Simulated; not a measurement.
Crystal: VO2.

```
CELL_PARAMETERS angstrom
2.51207 -1.53360 0.00000
2.51207 1.53360 0.00000
-1.55291 0.00000 4.80323
ATOMIC_POSITIONS crystal
V 0.00000 0.00000 0.00000
O 0.26167 0.26167 0.79892
O 0.73833 0.73833 0.20108
```

The cell comes from a database or a generator and needn't be the stable form of this composition.

```yaml
Program: an electronic-structure code
Task: relaxation of cell and atoms
Functional: revPBE
Dispersion: D3(BJ)
Potentials_or_basis: built-in PAW
Cutoff: "420 eV (not typed: the program's choice for these potentials)"
k_mesh: 10 × 10 × 6
Occupations: fermi-dirac, width 0.05 eV
Spin: collinear spin, ferromagnetic start
Starting_moments: "[2.0, 0.0, 0.0] μB"
```

At the start: volume 12.34 Å³/atom.

Q: Where does the relaxation end?

A: It ends after 15 steps and the volume is 10.54 Å³/atom (-14.6 %); space group R-3m (No. 166, to 0.05 Å); moment 1.00 μB per cell.

The path:
| step | energy change (eV) | largest force (eV/Å) | volume (Å³) |
| --- | --- | --- | --- |
| 1 | 0.0000 | 0.3579 | 37.01 |
| 2 | -0.1096 | 0.3431 | 33.75 |
| 3 | -0.1642 | 0.3144 | 30.80 |
| 4 | -0.1680 | 0.3746 | 31.96 |
| 5 | -0.1757 | 0.0482 | 31.92 |
| 6 | -0.1772 | 0.0206 | 31.89 |
| 7 | -0.1774 | 0.0250 | 31.97 |
| 8 | -0.1776 | 0.0069 | 31.98 |
| 9 | -0.1777 | 0.0003 | 31.97 |
| 10 | -0.1682 | 0.0012 | 31.97 |
| 11 | -0.1705 | 0.0007 | 31.60 |
| 12 | -0.1703 | 0.0008 | 31.65 |
| 13 | -0.1690 | 0.0006 | 31.65 |
| 14 | -0.1691 | 0.0001 | 31.62 |
| 15 | -0.1690 | 0.0001 | 31.62 |

Final structure:
```
V O
1.0
     2.48553   -1.43517   -0.03233
     2.48553    1.43517   -0.03233
    -1.59831    0.00000    4.45263
V O
1 2
Direct
  0.00000 0.00000 0.00000
  0.25812 0.25812 0.77423
  0.74188 0.74188 0.22577
```

Caveat: the plane-wave basis is chosen anew once the cell has moved, so the energies of steps on either side of that aren't comparable; the pressure holds a Pulay correction of +0.7 GPa for the finite cutoff; the PAW data sets come from PBE, with cores solved anew for the run's functional, which leaves a small shift of forces and pressure.

Time and hardware: the revPBE+D3(BJ) cell relaxation behind this (3 atoms in its input) took 3.1 min of wall time on 2 threads of Intel Xeon at 2.5 GHz (Skylake/Cascade Lake), with a peak memory of 0.5 GiB. Launch command: `dft run input.yaml --threads 2 --pin off --max-ram 5632MiB --backend cpu --events-out ev --progress --plain --runs-dir out`. The host was shared with other jobs. The program was a development build.
